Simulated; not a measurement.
**FeSe2, single point**

System: FeSe2, a measured crystal structure (space group Pnnm); the cell holds 6 atoms. Source: COD entry 9012551, which need not be the ambient phase.

All numbers below come from a development build ahead of 0.2.0, DFT, PBE+U, PAW, plane waves, scalar-relativistic.

The input:

```yaml
crystal:
  lattice:
    - [4.8002, 0.0, 0.0]
    - [0.0, 5.7823, 0.0]
    - [0.0, 0.0, 3.5834]
  atoms:
    - { symbol: Fe, position: [0.0, 0.0, 0.0] }
    - { symbol: Fe, position: [0.5, 0.5, 0.5] }
    - { symbol: Se, position: [0.2127, 0.3701, 0.0] }
    - { symbol: Se, position: [0.7873, 0.6299, 0.0] }
    - { symbol: Se, position: [0.7127, 0.1299, 0.5] }
    - { symbol: Se, position: [0.2873, 0.8701, 0.5] }
hamiltonian:
  xc: pbe
  pseudopotentials: { kind: paw }
  hubbard: { sites: [{ species: Fe, l: d, u_eff: 2.4 }] }
basis:
  ecutwfc: 420
kpoints:
  mp_grid: { grid: [5, 4, 6] }
scf:
  occupations: { method: gaussian, width: 0.05 }
  lower_state_search: "off"
output:
  forces: true
  stress: true
  write_density: true
  write_potential: true
  elf: true
  volumetric_format: npy
```

Launched as:
```sh
dft run input.yaml --threads 2 --pin off --max-ram 5120MiB --backend cpu --events-out ev --progress --plain --runs-dir out
```

What the program printed (shortened):

```
Fe: projections on atomic orbitals take those of the free atom [Ne] 3s2 3p6 3d6 4s2, of charge +0.00 (hamiltonian.pseudopotentials.projection_atoms); the dataset's partial waves leave at most 1.1e-6 of an orbital's norm unspanned inside its sphere
Se: projections on atomic orbitals take those of the free atom [Ar] 3d10 4s2 4p4, of charge +0.00 (hamiltonian.pseudopotentials.projection_atoms); the dataset's partial waves leave at most 2.3e-6 of an orbital's norm unspanned inside its sphere
Pseudopotentials: kind: paw
Pseudopotential: Fe, paw, valence charge 16, recommended cutoff 420 eV (normal), Fe.paw
Pseudopotential: Se, paw, valence charge 16, recommended cutoff 420 eV (normal), Se.paw
Functional definition: PBE
Crystal: 6 atoms, lattice volume = 99.462 Å³
Basis set: ecut = 420 eV, 1925 PW (Γ), exchange–correlation on 72×80×48 points (8 copies of the dense FFT grid, shifted against one another)
Bands: 58, of which v1, the nominal top of the filled ones, is band 48 counted from 1 (47 counted from 0)
Symmetry: 8 space group operations
Space group: Pnnm (ITA 58), of the structure as read, at distance tolerance 4.6e-5 Å
k-points: 36 of 120
Non-local potential: Fe, projectors of the file, l = 0: 3, l = 1: 2, l = 2: 3, l = 3: 1
Non-local potential: Se, projectors of the file, l = 0: 2, l = 1: 2, l = 2: 3, l = 3: 1
Initial density: superposition of atomic densities (chi_scale 0.1, normalization cell, long waves of neutral atoms under a Hubbard term (reshape's long-wave potential 0.00 eV rms, cloud 2.52 Å wide))
Initial wavefunctions: pseudopotential atomic-orbital guess
Functional: x = pbe(κ = 0.804, μ = 0.2195149727645171), c = pbe(β = 0.06672455060314922)
SCF iter   1: F=—  HF=-30857.511261 eV  |F-HF|=—  |Δ(HF+E_count)|=         —  Δρ=4.10e-1  dr2=1.93e2  ethr=3.10e-3  ⟨swp⟩=5.8  Hψ=6673  notcnv=0  defer=15
preconditioner: auto → Resta (q_TF=auto, 2.712 Å⁻¹)  ε∞=6.6  [insulator: Δε(μ)=0.055 eV  Ē_g=9.922 eV  σ=0.050 eV  W_gap=0.53  n_scr=34 (ndim 8)  ℏωp=23.5 eV  f_vac=0.000  D(μ)=2.38/eV (n_scr^D=14)  ε∞_Penn≈6.6]
SCF iter   2: F=—  HF=-30877.650639 eV  |F-HF|=—  |Δ(HF+E_count)|=    2.01e1  Δρ=6.03e-1  dr2=3.07e2  ethr=3.10e-3  ⟨swp⟩=6.5  Hψ=5838  notcnv=0  defer=120
SCF iter   3: F=—  HF=-30841.491576 eV  |F-HF|=—  |Δ(HF+E_count)|=    3.62e1  Δρ=2.73e-1  dr2=5.12e1  ethr=3.10e-3  ⟨swp⟩=4.1  Hψ=4984  notcnv=0  defer=129
SCF iter   4: F=—  HF=-30835.871807 eV  |F-HF|=—  |Δ(HF+E_count)|=    5.62e0  Δρ=5.16e-2  dr2=4.09e0  ethr=3.10e-3  ⟨swp⟩=4.2  Hψ=4859  notcnv=0  defer=142
SCF iter   5: F=—  HF=-30835.527904 eV  |F-HF|=—  |Δ(HF+E_count)|=   3.44e-1  Δρ=7.96e-2  dr2=2.80e0  ethr=3.10e-3  ⟨swp⟩=3.1  Hψ=4591  notcnv=0  defer=142
SCF iter   6: F=—  HF=-30835.570863 eV  |F-HF|=—  |Δ(HF+E_count)|=   4.30e-2  Δρ=3.57e-2  dr2=8.40e-1  ethr=2.92e-3  ⟨swp⟩=3.1  Hψ=2859  notcnv=0  defer=142
[... 1 iterations left out ...]
SCF iter   8: F=—  HF=-30835.545094 eV  |F-HF|=—  |Δ(HF+E_count)|=   3.12e-2  Δρ=1.02e-2  dr2=5.90e-2  ethr=4.13e-4  ⟨swp⟩=2.0  Hψ=2379  notcnv=0  defer=139
SCF iter   9: F=—  HF=-30835.539390 eV  |F-HF|=—  |Δ(HF+E_count)|=   5.70e-3  Δρ=1.49e-3  dr2=1.19e-3  ethr=6.14e-5  ⟨swp⟩=2.0  Hψ=2463  notcnv=0  defer=139
SCF iter  10: F=—  HF=-30835.539544 eV  |F-HF|=—  |Δ(HF+E_count)|=   1.54e-4  Δρ=7.77e-4  dr2=4.27e-4  ethr=1.23e-6  ⟨swp⟩=2.0  Hψ=3817  notcnv=0  defer=139
SCF iter  11: F=—  HF=-30835.539519 eV  |F-HF|=—  |Δ(HF+E_count)|=   2.45e-5  Δρ=1.67e-4  dr2=2.51e-5  ethr=4.45e-7  ⟨swp⟩=2.0  Hψ=2216  notcnv=0  defer=139
SCF iter  12: F=—  HF=-30835.539526 eV  |F-HF|=—  |Δ(HF+E_count)|=   6.74e-6  Δρ=2.26e-5  dr2=3.54e-7  ethr=2.62e-8  ⟨swp⟩=2.0  Hψ=2180  notcnv=0  defer=139
SCF iter  13: F=—  HF=-30835.539526 eV  |F-HF|=—  |Δ(HF+E_count)|=   8.83e-8  Δρ=1.05e-5  dr2=1.22e-7  ethr=1.04e-10  ⟨swp⟩=15.4  Hψ=16344  notcnv=0
SCF iter  14: F=-30835.539526 eV  HF=-30835.539526 eV  |F-HF|=1.08e-8  |Δ(HF+E_count)|=   5.33e-9  Δρ=3.76e-6  dr2=1.21e-8  ethr=1.04e-10  ⟨swp⟩=7.5  Hψ=12906  notcnv=0
SCF 1 converged in 14 iterations: F = -30835.539526 eV  dr2 = 1.21e-8
  greatest PAW one-centre occupation: 1.000 electrons in one spin orbital (limit 2), on the Fe atom at site 1 (counted from 0), in its partial waves of l = 1
SCF converged after 14 iterations
Free energy (F): -30835.539526 eV
Harris-Foulkes:  -30835.539526 eV  (|F-HF|=1.08e-8)
Internal energy: -30835.539526 eV  (E = F + TS)
E sigma→0 (E₀):  -30835.539526 eV
Fermi energy:    13.828521 eV
--- Per-component energies (eV) ---
  E_band       = -1813.341400
  E_kinetic    = 1187.550411
  E_local      = -13371.699648  (includes V_loc(G=0)·N_el)
  E_nonlocal   = -1943.107629
  E_hartree    = 6376.133776
  E_xc         = -656.041231
  E_vxc        = -701.481961  (∫ρ·V_xc dr)
  E_hubbard    = 3.579164  (on-site DFT+U / exact-exchange correction)
  E_vhub       = -9.750940  (the Hubbard potential's part of the band-sum identity)
  E_paw        = -10380.847169  (= ΣΔE_a)
  E_vpaw       = 272.872679  (= ΣTr[D̂ρ^β])
  E_aug_tail   = -0.000528  (compensation charges beyond the density's cutoff)
  E_ewald      = -12051.106671
  E_smearing   = -0.000000  (= −TS)
  E_closure    = 0.000000  (closes the sum)
  Σ components = -30835.539526   (vs F -30835.539526, Δ=0.00e0)
--- Forces (eV/Å), atoms counted from 1 ---
  atom   1  Fe    -0.00000000     0.00000000     0.00000000
  atom   2  Fe     0.00000000     0.00000000     0.00000000
  atom   3  Se    -0.18020499     0.09925524     0.00000000
  atom   4  Se     0.18020499    -0.09925524     0.00000000
  atom   5  Se    -0.18020499    -0.09925524     0.00000000
  atom   6  Se     0.18020499     0.09925524     0.00000000
  max |Σ_I F_I| component: 5.55e-17 eV/Å
--- Stress (GPa, compression-positive) ---
        0.662715       0.000000       0.000000
        0.000000       1.278013       0.000000
        0.000000       0.000000       3.278229
  P = ⅓ Tr σ = 1.7397 GPa (17.397 kbar)
--- Band table (eV; the first three rows and the last of 36) ---
k-point 0: bands = ["-72.6407", "-72.6407", "-38.8221", "-38.8214", "-38.7365", "-38.7363", "-38.7037", "-38.7030", "-34.9165", "-34.9155", "-34.8754", "-34.8737", "-34.8664", "-34.8646", "-34.8562", "-34.8550", "-34.8449", "-34.8418", "-34.8328", "-34.8319", "-34.7234", "-34.7232", "-34.7221", "-34.7217", "-34.7198", "-34.7190", "-34.7173", "-34.7173", "-2.5613", "-0.3666", "0.7617", "1.3081", "6.4587", "7.7583", "8.7378", "8.9693", "10.0408", "10.2250", "10.4218", "10.5545", "10.7071", "11.6370", "12.1213", "12.1687", "12.2338", "12.2510", "12.7638", "12.8377", [...]
k-point 1: bands = ["-72.6406", "-72.6406", "-38.8220", "-38.8214", "-38.7365", "-38.7363", "-38.7047", "-38.7040", "-34.9163", "-34.9154", "-34.8754", "-34.8739", "-34.8663", "-34.8647", "-34.8561", "-34.8549", "-34.8449", "-34.8423", "-34.8326", "-34.8318", "-34.7229", "-34.7228", "-34.7218", "-34.7215", "-34.7206", "-34.7199", "-34.7171", "-34.7171", "-2.3458", "-0.3650", "0.8671", "1.3495", "6.7396", "7.7764", "8.7846", "8.8408", "9.1598", "10.0622", "10.1150", "10.5442", "10.9816", "11.0967", "11.9971", "12.0876", "12.0919", "12.0922", "12.8364", "12.9330", "14.7091", [...]
k-point 2: bands = ["-72.6405", "-72.6405", "-38.8217", "-38.8214", "-38.7365", "-38.7364", "-38.7065", "-38.7061", "-34.9157", "-34.9152", "-34.8753", "-34.8744", "-34.8661", "-34.8652", "-34.8556", "-34.8549", "-34.8448", "-34.8433", "-34.8322", "-34.8318", "-34.7220", "-34.7220", "-34.7218", "-34.7215", "-34.7213", "-34.7212", "-34.7169", "-34.7168", "-1.7630", "-0.5126", "1.1185", "1.4088", "7.2749", "7.6276", "8.5146", "8.5598", "9.0653", "9.2775", "9.3393", "10.3474", "10.5708", "11.3119", "11.7913", "11.9041", "11.9734", "12.2736", "12.6319", "12.6480", "14.5073", [...]
k-point 35: bands = ["-72.6405", "-72.6405", "-38.8215", "-38.8215", "-38.7365", "-38.7365", "-38.7073", "-38.7073", "-34.9153", "-34.9153", "-34.8749", "-34.8749", "-34.8667", "-34.8667", "-34.8541", "-34.8541", "-34.8437", "-34.8437", "-34.8325", "-34.8325", "-34.7236", "-34.7236", "-34.7201", "-34.7201", "-34.7198", "-34.7198", "-34.7179", "-34.7179", "-0.5708", "-0.5708", "0.7443", "0.7443", "6.6969", "6.6969", "7.4282", "7.4282", "10.2771", "10.2771", "10.6941", "10.6941", "11.1883", "11.1883", "11.7198", "11.7198", "12.3460", "12.3460", "12.3741", "12.3741", [...]
```

Among 4 converged runs of this cell from various starts and settings, this end is the lowest found.

A static U favours moments and orbital order; the result depends on U and need not be the measured state.

The run took 16 s on 2 threads of Arm Neoverse V2, on a shared host, peak memory 0.58 GiB.
